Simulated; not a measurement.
## Al2O3 (C2/c), an elastic constant from a strain scan

Method: DFT LDA, scalar-relativistic, plane waves, PAW. Settings: plane waves to 420 eV, k-mesh 6×6×6 (Γ-centred), Gaussian smearing 0.05 eV. No spin polarisation. Energies are free energies at this smearing, counted from the undisturbed cell; pressure is positive in compression.

The starting cell (relaxed at this level; this form isn't the usual structure):

```
CELL_PARAMETERS angstrom
4.33002 -2.84511 0.03070
4.33002 2.84511 0.03070
-2.10523 0.00000 4.58901
ATOMIC_POSITIONS crystal
Al 0.07330 0.25662 0.58063
Al 0.92670 0.74338 0.41937
Al 0.25662 0.07330 0.08063
Al 0.74338 0.92670 0.91937
O 0.17676 0.39511 0.34936
O 0.04240 0.95760 0.25000
O 0.60489 0.82324 0.15064
O 0.82324 0.60489 0.65064
O 0.95760 0.04240 0.75000
O 0.39511 0.17676 0.84936
```

The cell is strained by ε times the Voigt pattern (0, 0, 0, 1, 0, 0) (xx, yy, zz, yz, xz, xy; engineering shear) with fractional coordinates fixed. The cell holds 10 atoms in V0 = 113.44 Å³. The stress column is τ = (1/V0) dE/dε, got from the stress tensor σ (compression positive) at each point as −det(1 + εP) σ : P(1 + εP)⁻¹, with P the pattern as a tensor.

```csv
ε,ΔE (meV/atom),τ (GPa)
-0.0175,1.548,-2.511
-0.0150,1.139,-2.152
-0.0125,0.788,-1.793
-0.0100,0.502,-1.435
-0.0075,0.276,-1.076
-0.0050,0.115,-0.717
-0.0025,0.021,-0.359
0.0000,0.000,0.000
0.0025,0.021,0.359
0.0050,0.115,0.717
0.0075,0.276,1.076
0.0100,0.502,1.435
0.0125,0.788,1.793
0.0150,1.139,2.152
0.0175,1.548,2.511
0.0200,?,?
```

Problem. Which combination of elastic constants does this scan measure, and how large is it?

Solution. For small ε, τ = τ0 + Kε with K = pᵀCp, which for this pattern is C44 in the Cartesian frame shown. The parabola through τ at ε = -0.0025, 0 and 0.0025 has slope K = 143 GPa at zero. The energies per cell, E = NΔE, of the wider pair ε = ±0.0175 give K = 2[E(ε₊)/ε₊ − E(ε₋)/ε₋]/[(ε₊ − ε₋)V0] = 143 GPa, in agreement. These are clamped-ion values.

Problem. Predict the withheld row at ε = 0.0200 from the harmonic law, and compare.

Solution. ΔE = V0(τ0 ε + Kε²/2)/N = 2.031 meV/atom and τ = 2.87 GPa. The calculation gives 2.015 meV/atom and 2.87 GPa, a miss of 0.8 % of the harmonic energy, so the harmonic law still holds here.

Forces appear on the atoms along this scan, and letting them relax would lower the energy and soften the response.

Cost: 9 runs of about 2.4 core-minutes in all, on Oxide Virtual Turin-like Processor (Zen 5) (shared hosts).